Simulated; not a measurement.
Crystal: TiPd3.

```xyz
4
Lattice="3.8200 0.0000 0.0000 0.0000 3.8200 0.0000 0.0000 0.0000 3.8200" Properties=species:S:1:pos:R:3 pbc="T T T"
Pd    1.9100    1.9100    0.0000
Pd    1.9100    0.0000    1.9100
Pd    0.0000    1.9100    1.9100
Ti    0.0000    0.0000    0.0000
```

Base run:

- Program: an electronic-structure code
- Functional: LDA
- Potentials or basis: all-electron LAPW, scalar-relativistic
- Cutoff: 258 eV
- Density cutoff: 1032 eV
- Basis error allowed: 0.002 eV/atom
- k mesh: 7 × 7 × 7
- Occupations: fermi-dirac, width 0.05 eV
- Spin: no spin polarisation

Its results: pressure 2.4 GPa.

Task: The run is repeated on the same cell with these changes: functional from LDA to PBEsol. What comes out?

Result: Pressure 8.4 GPa.

PBEsol binds less tightly than LDA, so the same cell stands under more pressure.

Not every run made on this cell is shown here.

Wall times with 4 atoms in the input: PBEsol band structure, 12 s; LDA band structure, 13 s. They ran on 2 threads of Intel Xeon 6975P-C (Granite Rapids). Each time covers all that its run computed. The hosts were shared, so the times are rough. The program was a development build.
